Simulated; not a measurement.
Runs of the program on YSb2. The structure is orthorhombic, space group C222 (No. 21). The conventional cell has a = 3.603 Å, b = 6.370 Å, c = 7.516 Å, α = 90.00°, β = 90.00°, γ = 90.00°. Sb (site symmetry 2) is surrounded by 2 Y at 3.06 Å and 2 Sb at 3.17 Å. Y (site symmetry 222) has 4 Sb at 3.06 Å as nearest neighbours. The cell comes from a database or a generator and needn't be the stable form of this composition.

| level | U | hubbard projectors | double counting | gap on the mesh (eV) | pressure (GPa) | largest force (eV/Å) |
| --- | --- | --- | --- | --- | --- | --- |
| PBE+U | Y d U = 8 eV | ortho-atomic (the default) | fll (the default) | none | 8.1 | 0.61 |
| PBE+U | Y d U = 2 eV | ortho-atomic (the default) | fll (the default) | none | 1.5 | (a) |
| PBE | - | - | - | none | -0.1 | 0.07 |
| PBE+U | Y d U = 1 eV | ortho-atomic (the default) | fll (the default) | none | 0.6 | (b) |
| PBE+U | Y d U = 4 eV | ortho-atomic (the default) | fll (the default) | none | 3.3 | 0.22 |

Alike in all rows: task band structure; potentials or basis built-in PAW; no spin polarisation; cell as given; k mesh 9 × 9 × 4; cutoff (eV) 420; smearing fermi-dirac 0.05 eV.

Problem. Fill in the values left out.

Solution. (a) 0.06; (b) 0.01.

Caveats: spin-orbit coupling is left out, which moves the levels of the heavy elements; U without spin polarisation on a metal has little footing (some runs); the U is typed as a test and isn't derived for this compound (some runs).

A k mesh can miss the band edges, and the runs leave out spin-orbit coupling on Sb, Y.

A gap of «none» marks a metal or a gap under the smearing width.

Wall times with 3 atoms in the input: PBE+U band structure (4 runs), 21 to 28 s each; PBE band structure, 24 s. They ran on 2 threads of Arm Neoverse V1. Launch command: `dft run input.yaml --threads 2 --pin off --max-ram 5632MiB --backend cpu --events-out ev --progress --plain --runs-dir out`. Each time covers all that its run computed. The hosts were shared, and the program was a development build.
